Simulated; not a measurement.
# Deforming YTl

```
Y Tl
1.0
     3.77760    0.00000    0.00000
     0.00000    3.77760    0.00000
     0.00000    0.00000    3.77760
Y Tl
1 1
Direct
  0.50000 0.50000 0.50000
  0.00000 0.00000 0.00000
```

Atoms are numbered in the order listed.

Structure from Materials Project entry mp-11575 (possibly hypothetical), not relaxed further.

No spin–orbit coupling, which matters for the heavy atoms here.

Method: DFT, r2SCAN, all-electron LAPW, scalar-relativistic.

Settings: a Γ-centred 11×11×11 k mesh, Fermi–Dirac smearing of 0.08 eV, basis error target 0.5 meV/atom, no spin polarisation.

The unchanged cell is at 0.11 GPa.

In a metal, stresses and small energies carry noise from the k mesh.

x, y and z are the Cartesian axes of the cell as listed; fractional coordinates follow a strain, and an engineering shear is twice the off-diagonal strain component.

Task: With this change (equal xy, yz and zx engineering shear strains of -3 %), what becomes of the energy and stress?

Result: Energy change +9 meV/atom; stress change (xx, yy, zz, yz, xz, xy) 0.25, 0.25, 0.25, 1.29, 1.29, 1.29 GPa, compression positive.

Task: With this change (equal xy, yz and zx engineering shear strains of -1 %), what becomes of the energy and stress?

Result: Energy change under 1 meV/atom; stress change (xx, yy, zz, yz, xz, xy) 0.03, 0.03, 0.03, 0.37, 0.37, 0.37 GPa, compression positive.

Task: With this change (atom 1 (Y) moved by (0.0849, 0.0849, 0.0000) Å), what becomes of the energy and stress and forces?

Result: Energy change +8 meV/atom; stress change (xx, yy, zz, yz, xz, xy) 0.16, 0.16, 0.23, 0.00, 0.00, 0.19 GPa, compression positive; change of the force on Y1 (-0.194, -0.194, 0.000) eV/Å.

Task: What force constant does this one finite step give for Y1 along its displacement (all its periodic images move with it)?

Result: k = −ΔF·u/|u|² = 2.28 eV/Å², so the force pulls the atom back.

Timing: 4 timed runs behind this (inputs of 2 atoms) needed 34 to 71 s of wall time each, on one thread (processor not recorded). The program was a development build.
